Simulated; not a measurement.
ZrTiN2:

```
Zr Ti N
1.0
     1.57391    0.90870    5.11815
    -1.57391    0.90870    5.11815
     0.00000   -1.81740    5.11815
Zr Ti N
1 1 2
Direct
  0.50000 0.50000 0.50000
  0.00000 0.00000 0.00000
  0.25633 0.25633 0.25633
  0.74367 0.74367 0.74367
```

The cell comes from a database or a generator and needn't be the stable form of this composition.

Base run:

- Program: an electronic-structure code
- Functional: PBEsol
- Potentials or basis: all-electron LAPW, scalar-relativistic
- Cutoff: 302 eV
- Density cutoff: 1207 eV
- Basis error allowed: 0.002 eV/atom
- k mesh: 10 × 10 × 10
- Occupations: fermi-dirac, width 0.05 eV
- Spin: no spin polarisation
- Hubbard terms: Ti d U = 8 eV, Zr d U = 8 eV

Its results: pressure 13.9 GPa; largest force 2.190 eV/Å.

Question: The run is repeated on the same cell with these changes: functional from PBEsol to LDA; hubbard terms from Ti d U = 8 eV, Zr d U = 8 eV to none. What comes out?

Answer: Pressure -15.8 GPa; largest force 0.218 eV/Å.

Several settings changed at once, so the effect can't be laid on one alone.

Caveats: U is the effective U less J, on atomic orbitals that reach past the spheres (some runs); forces of over 1 eV/Å show positions far from the minimum, so gaps and moduli don't describe the material at rest (some runs).

Not every run made on this cell is shown here.

Cost: of two timed runs behind this (inputs of 4 atoms), the shorter took 44 s of wall time and the longer 68 s, on 2 threads of AMD EPYC 7R43 (Zen 3) or Arm Neoverse V2. Among them: LDA band structure, 44 s. Launch command: `dft run input.yaml --threads 2 --pin off --max-ram 8192MiB --backend cpu --events-out ev --progress --plain --runs-dir out`. The hosts were shared, and the program was a development build.
